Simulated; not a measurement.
# ZrSeS under changes of volume

One of the cells (25.311 Å³/atom); the others are scaled copies at fixed shape and fractional positions:

```
Zr Se S
1.0
     3.75002    0.00000    0.00000
    -1.87501    3.24762    0.00000
     0.00000    0.00000    6.23482
Zr Se S
1 1 1
Cartesian
  0.0000 0.0000 0.0780
  1.8750 1.0825 4.6972
  0.0000 2.1651 1.4596
```

The cell comes from a database or a generator and needn't be the stable form of this composition.

```yaml
Program: an electronic-structure code
Functional: PBEsol
Potentials_or_basis: all-electron LAPW, scalar-relativistic
Cutoff: 231 eV (chosen from the basis error)
Basis_error_allowed: 0.001 eV/atom
k_mesh: 8 × 8 × 5
Occupations: fermi-dirac, width 0.05 eV
Spin: no spin polarisation
```

```csv
volume (Å³/atom),energy over the lowest point (meV/atom),pressure (GPa),gap on the mesh (eV),largest force (eV/Å)
23.792,?,?,?,?
24.298,0.15,1.0,0.59,0.385
24.804,0.00,-0.8,0.62,0.140
25.311,5.20,-2.4,0.65,0.176
25.817,15.20,-3.9,0.67,0.380
26.323,29.54,-5.2,0.69,0.571
26.829,47.77,-6.3,0.71,0.748
```

Task: What does the run at 23.792 Å³/atom give?

Result: Energy over the lowest point 6.23 meV/atom; pressure 2.9 GPa; gap on the mesh 0.56 eV; largest force 0.649 eV/Å.

Worked out: A Birch-Murnaghan fit of order 3 (a polynomial in V^(-2/3)) to the other rows has its minimum at 24.56 Å³/atom with B0 = V·E''(V) = 86 GPa and B' = 4.1 at fixed shape and positions, which overstates the stiffness. It gives 6.23 meV/atom at 23.792 Å³/atom, against the run's 6.23, and -dE/dV = 2.9 GPa, against 2.9. A straight line through the other rows of the gap, of slope 1.2 eV per unit of ln V, extrapolates to 0.57 eV, against the run's 0.56.

Energies are extrapolated to zero smearing.

Caveats: an odd mesh through Γ misses points on the zone boundary, where band edges often lie; this functional lacks dispersion, which binds the layers, so the pressure and a relaxed spacing across them are unreliable. Spin-orbit coupling on Se, Zr is left out.

The runs don't all hold the same shells in valence.

Cost: 7 timed runs behind this (PBEsol single point; inputs of 3 atoms) took 19 to 20 s of wall time each (median 19 s), on 2 threads of Arm Neoverse V2. Launch command: `dft run input.yaml --threads 2 --pin off --max-ram 8192MiB --backend cpu --events-out ev --progress --plain --runs-dir out`. The hosts were shared with other jobs. The program was a development build.
